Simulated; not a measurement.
Runs of the program on Ta2C. It takes space group P-3m1 (No. 164, trigonal). Conventional cell: a = 3.106 Å, b = 3.106 Å, c = 4.946 Å, α = 90.00°, β = 90.00°, γ = 120.00°. Around Ta (site symmetry 3m) lie 3 C at 2.18 Å. C (site symmetry -3m) is surrounded by 6 Ta at 2.18 Å.

```tsv
task	level	potentials or basis	spin	cell	k mesh	cutoff (eV)	basis error allowed	gap on the mesh (eV)	pressure (GPa)	largest force (eV/Å)
single point	PBE	all-electron LAPW, scalar-relativistic	off	as given	10 × 10 × 6	343	0.001 eV/atom	none	4.0	(b)
band structure	PBEsol	all-electron LAPW, scalar-relativistic	off	as given	8 × 8 × 4	316	0.002 eV/atom	-	-3.1	0.04
single point	PBE	all-electron LAPW, scalar-relativistic	off	atoms moved at random, drawn with an rms of 0.05 Å	10 × 10 × 6	353	0.001 eV/atom	none	3.6	0.55
band structure	PBEsol	all-electron LAPW, relativistic spinors	SOC, no magnetisation	as given	8 × 8 × 4	316	0.002 eV/atom	-	-3.5	(a)
```

Alike in all rows: smearing fermi-dirac 0.05 eV.

Q: Fill in the values left out.

A: (a) 0.01; (b) 0.20.

Caveats: the k mesh is thin for a metal, which can move the energy by tens of meV per atom (some runs); spin-orbit coupling is left out, which moves the levels of the heavy elements (some runs).

A k mesh can miss the band edges, and rows without SOC leave out spin-orbit coupling on Ta.

A gap of «none» marks a metal or a gap under the smearing width.

Wall-clock times with 3 atoms in the input: PBEsol band structure, 20 s on 2 threads of AMD EPYC 7R43 (Zen 3); PBE single point (2 runs), 11 to 85 s each on 2 threads of AMD EPYC 9R45 (Zen 5); PBEsol band structure with spin-orbit coupling, 2.9 min on 2 threads of AMD EPYC 7R43 (Zen 3). This isn't a like-for-like benchmark. The hosts were shared, so the times are rough. The program was a development build.
